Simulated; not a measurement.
# Infrared modes and screening in ZnIn2O4 (Fd-3m)

Perturbation theory with PBEsol on the PBEsol cell, ground state and force constants on a 4×4×4 mesh. No spin polarisation and no zero-point or thermal motion.

It is cubic, Fd-3m (No. 227); a = 8.922 Å in the conventional setting, 12.68 Å³ an atom. Around Zn lie 4 O at 2.02 Å; around In lie 6 O at 2.18 Å; around O lie 1 Zn at 2.02 Å and 3 In at 2.18 Å.

```yaml
crystal:
  lattice:
    - [0.00000, 4.46097, 4.46097]
    - [4.46097, 0.00000, 4.46097]
    - [4.46097, 4.46097, 0.00000]
  atoms:
    - { symbol: Zn, position: [0.25000, 0.25000, 0.25000] }
    - { symbol: Zn, position: [0.00000, 0.00000, 0.00000] }
    - { symbol: In, position: [0.62500, 0.62500, 0.12500] }
    - { symbol: In, position: [0.62500, 0.12500, 0.62500] }
    - { symbol: In, position: [0.12500, 0.62500, 0.62500] }
    - { symbol: In, position: [0.62500, 0.62500, 0.62500] }
    - { symbol: O, position: [0.38065, 0.38065, 0.38065] }
    - { symbol: O, position: [0.85804, 0.38065, 0.38065] }
    - { symbol: O, position: [0.38065, 0.85804, 0.38065] }
    - { symbol: O, position: [0.38065, 0.38065, 0.85804] }
    - { symbol: O, position: [0.86935, 0.86935, 0.39196] }
    - { symbol: O, position: [0.86935, 0.39196, 0.86935] }
    - { symbol: O, position: [0.86935, 0.86935, 0.86935] }
    - { symbol: O, position: [0.39196, 0.86935, 0.86935] }
```

Optical modes without the longitudinal term:
```tsv
ω (cm⁻¹)	degeneracy	IR intensity, summed over the level ((D/Å)²/amu)
75	3	0.00
140	3	2.14
160	2	0.00
162	3	0.00
241	3	7.12
292	1	0.00
323	3	0.00
326	2	0.00
351	3	157.39
390	3	0.00
390	3	0.00
457	3	29.58
466	2	0.00
504	3	0.00
559	1	0.00
576	1	0.00
```

All optical modes at Γ are real, from 75 to 576 cm⁻¹ without the longitudinal term; this says nothing of other wave vectors. The long-range field leaves the highest mode where it is. By the program's warning the force constants, and with them frequencies and ε⁰, aren't converged on this mesh. Of the real levels 4 are infrared active, the strongest at 351 cm⁻¹.

The electronic dielectric tensor ε∞ is 4.81 in all directions. With the ions relaxed, ε⁰ is 11.4 in all directions. Born charges, averaged over directions: Zn +2.42, In +3.06, O -2.14 e. The program notes that the ground state's band table doesn't vouch for all the bands that the response reads.

For comparison, on the r2SCAN cell the mean ε∞ is 4.22 with r2SCAN (ground state on 4×4×4; least gap 1.92 eV in its run on 6×6×6 and the special points).

The runs are scalar-relativistic, without spin-orbit coupling.

Time and hardware: 7 timed runs behind this needed 4.7 to 73 s of wall time each (median 12 s), on one NVIDIA H100 GPU, with 2 threads of AMD EPYC 7R13 (Zen 3). Of these: PBE band structure (14 atoms), 4.7 s; PBEsol relaxation (14 atoms), 8 s; PBE relaxation (14 atoms), 11 s; r2SCAN single point (14 atoms), 12 s; r2SCAN relaxation (14 atoms), 17 s; PBEsol phonon run, 60 s. The times give a sense of scale, and aren't a controlled comparison. The hosts were shared with other jobs. The program was a development build.
